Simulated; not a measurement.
LaI2:

```
CELL_PARAMETERS angstrom
-1.96100 1.96100 6.98500
1.96100 -1.96100 6.98500
1.96100 1.96100 -6.98500
ATOMIC_POSITIONS crystal
La 0.00000 0.00000 0.00000
I 0.63500 0.63500 0.00000
I 0.36500 0.36500 0.00000
```

- Program: an electronic-structure code
- Task: single point
- Functional: PBE
- Potentials or basis: built-in PAW
- Cutoff: 420 eV (not typed: the program's choice for these potentials)
- k mesh: 10 × 10 × 10
- Occupations: fermi-dirac, width 0.05 eV
- Spin: no spin polarisation

On this cell: pressure 1.2 GPa; largest force 0.022 eV/Å; band gap on the k mesh none (metal or under the smearing width).

The same run follows on a disturbed copy (atoms moved at random, drawn with an rms of 0.05 Å):

```xyz
3
Lattice="-1.9610 1.9610 6.9850 1.9610 -1.9610 6.9850 1.9610 1.9610 -6.9850" Properties=species:S:1:pos:R:3 pbc="T T T"
La    0.0166    0.0293   -0.0031
I    -0.0246    0.0551    8.8628
I     0.0470   -0.0204    5.0832
```

**Question.** What does the disturbed cell give?

**Answer.** The energy (extrapolated to zero smearing) moves by +2.4 meV/atom; pressure 1.2 GPa; largest force 0.143 eV/Å; band gap on the k mesh none (metal or under the smearing width).

Forces on the atoms (eV/Å):
```
La  -0.023 -0.039 -0.042
I    0.096 -0.068 -0.018
I   -0.073  0.107  0.061
```

Stress tensor (GPa, compression positive):
```
 1.11 -0.06  0.37
-0.06  1.11 -0.39
 0.37 -0.39  1.33
```

Caveats: an odd number of electrons without spin polarisation forces a metal; a magnetic or distorted state may lie lower.

Timing: of two timed runs behind this (PBE single point; inputs of 3 atoms), the shorter needed 9.6 s of wall time and the longer 2 min, on 2 threads of Intel Xeon at 2.7 GHz. Launch command: `dft run input.yaml --threads 2 --pin off --max-ram 5120MiB --backend cpu --events-out ev --progress --plain --runs-dir out`. The hosts were shared, and the program was a development build.
